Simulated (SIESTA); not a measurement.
Crystal: Cu.

```
CELL_PARAMETERS angstrom
-1.44279 1.44279 1.37608
1.44279 -1.44279 1.37608
1.44279 1.44279 -1.37608
ATOMIC_POSITIONS crystal
Cu 0.00000 0.00000 0.00000
```

This isn't the form of Cu at room conditions, which is fcc.

- Program: SIESTA 5.4.2
- Task: relaxation of cell and atoms
- Functional: PBE
- Potentials or basis: PseudoDojo 0.4 standard (PBE files)
- Basis: SZ (energy shift 0.01 Ry)
- Grid cutoff: 800 Ry
- Energy shift: 0.01 Ry
- k mesh: 13 × 13 × 13
- Occupations: fermi-dirac, width 0.05 eV
- Spin: no spin polarisation

At the start: pressure 28.5 GPa; volume 11.46 Å³/atom.

**Question.** How do energy, volume and symmetry change on relaxing?

**Answer.** Over 10 steps the energy falls by 171.8 meV/atom and the volume is 13.83 Å³/atom (+20.7 %); space group I4/mmm (No. 139, to 0.05 Å).

The path:
| step | energy change (eV) | largest force (eV/Å) | pressure (GPa) | volume (Å³) |
| --- | --- | --- | --- | --- |
| 1 | 0.0000 | 0.0000 | 28.49 | 11.46 |
| 2 | -0.0101 | 0.0000 | 27.28 | 11.52 |
| 3 | -0.1579 | 0.0000 | 5.98 | 13.06 |
| 4 | -0.1708 | 0.0000 | 1.54 | 13.62 |
| 5 | -0.1717 | 0.0000 | -0.39 | 13.88 |
| 6 | -0.1713 | 0.0000 | -1.01 | 13.98 |
| 7 | -0.1711 | 0.0000 | -1.20 | 14.01 |
| 8 | -0.1712 | 0.0000 | -1.10 | 13.99 |
| 9 | -0.1711 | 0.0000 | -1.15 | 14.00 |
| 10 | -0.1718 | 0.0000 | -0.02 | 13.83 |

Final structure:
```yaml
crystal:
  lattice:
    - [-1.53506, 1.53510, 1.46731]
    - [1.53510, -1.53506, 1.46731]
    - [1.53515, 1.53515, -1.46727]
  atoms:
    - { symbol: Cu, position: [0.00000, 0.00000, 0.00000] }
```

Caveat: the basis has no polarisation orbitals; short orbitals over semicore shells can move pressures by several GPa; the volume moved by over 15 %; the basis of atomic orbitals isn't converged, which shifts pressures, moduli and gaps.

The PBE cell relaxation behind this needed 29 s on one thread of Arm Neoverse V1. The command was `siesta < Cu.fdf > Cu.out 2>&1`. The host was shared, so the time is rough.
